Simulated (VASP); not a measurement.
A calculation with VASP 6.6.1 of SmAg (native input, structure from a POSCAR):

INCAR

```
PREC = Accurate
ENCUT = 520
EDIFF = 1E-7
ISMEAR = 0
SIGMA = 0.05
LREAL = F
LASPH = T
NELM = 120
ALGO = Normal
ISIF = 2
LWAVE = F
LCHARG = F
ISPIN = 2
MAGMOM = 5 0
LORBIT = 11
LMAXMIX = 6
GGA = RP
```

The input KPOINTS:

```
regular mesh
0
Gamma
  7 7 7
```

POSCAR

```
SmAg
3.673
    1.000000000000      0.000000000000      0.000000000000
    0.000000000000      1.000000000000      0.000000000000
    0.000000000000      0.000000000000      1.000000000000
Sm Ag
1 1
Direct
    0.5000000000      0.5000000000      0.5000000000
    0.0000000000      0.0000000000      0.0000000000
```

Potentials or basis: VASP PAW PBE potentials, release 64 (Sm_3, Ag), 4f in core.

Launch:

```console
$ cat potpaw_PBE.64/Sm_3/POTCAR potpaw_PBE.64/Ag/POTCAR > POTCAR
$ mpirun -np 1 vasp_std > vasp.out
```

Q: Write the same calculation in another form: ASE script, structure from a P1 CIF.

A: As run:

File run.py:

```python
from ase.calculators.vasp import Vasp
from ase.dft.bandgap import bandgap
from ase.io import read

atoms = read('SmAg.cif')
atoms.set_initial_magnetic_moments([5.0, 0.0])
calc = Vasp(
    directory='calc',
    xc='rpbe',
    pp='PBE',
    setups='materialsproject',
    prec='Accurate',
    encut=520,
    ediff=1e-06,
    ismear=0,
    sigma=0.05,
    lreal=False,
    lasph=True,
    nelm=120,
    algo='Normal',
    isif=2,
    lwave=False,
    lcharg=False,
    ispin=2,
    lorbit=11,
    lmaxmix=6,
    kpts=[7, 7, 7],
    gamma=True,
    nbands=22,
)
atoms.calc = calc

print('energy (eV):', atoms.get_potential_energy())
print('free energy (eV):', atoms.get_potential_energy(force_consistent=True))
print('forces (eV/A):')
print(atoms.get_forces())
print('stress (eV/A^3, Voigt):', atoms.get_stress())
print('Fermi level (eV):', calc.get_fermi_level())
print('moment (muB):', atoms.get_magnetic_moment())
print('site moments (muB):', atoms.get_magnetic_moments())
gap, top, bottom = bandgap(calc)
print('band gap (eV):', gap, 'from (spin, k, band)', top, 'to', bottom)
```

The input SmAg.cif:

```cif
data_SmAg
_cell_length_a 3.67300000
_cell_length_b 3.67300000
_cell_length_c 3.67300000
_cell_angle_alpha 90.00000000
_cell_angle_beta 90.00000000
_cell_angle_gamma 90.00000000
_space_group_name_H-M_alt 'P1'
_space_group_name_Hall 'P 1'
_space_group_IT_number 1
loop_
_space_group_symop_operation_xyz
'x,y,z'
loop_
_atom_site_label
_atom_site_type_symbol
_atom_site_symmetry_multiplicity
_atom_site_Wyckoff_symbol
_atom_site_fract_x
_atom_site_fract_y
_atom_site_fract_z
_atom_site_occupancy
Sm1 Sm 1 a 0.5000000000 0.5000000000 0.5000000000 1
Ag1 Ag 1 a 0.0000000000 0.0000000000 0.0000000000 1
```

Potentials or basis: VASP PAW PBE potentials, release 64 (Sm_3, Ag), 4f in core.

Command:

```sh
$ python run.py
```

Both were run:

|  | native input, structure from a POSCAR | ASE script, structure from a P1 CIF |
| --- | --- | --- |
| Pressure | 4.4 GPa | 4.4 GPa |
| Band gap on the k mesh | none (metal or under the smearing width) | none (metal or under the smearing width) |
| Net moment | 0.00 μB per cell | 0.00 μB per cell |
| Valence electrons inside the program's atomic spheres | Sm 8.99; Ag 9.93 | Sm 8.99; Ag 9.93 |

Keys that steer only the numerical path or the files written may differ.

Caveat: the magnetic or orbital state may not be the lowest; the PAW data sets were made with another functional, which shifts forces and pressure a little; spin-orbit coupling is left out, which moves the levels of the heavy elements; the 4f electrons are frozen in the core as for a trivalent ion, so they carry no moment and show no levels.

Time and hardware: of two timed runs behind this (RPBE single point; inputs of 2 atoms), the shorter took 24 s of wall time and the longer 29 s, on one MPI rank of Intel Xeon 6975P-C (Granite Rapids). The hosts were shared with other jobs.
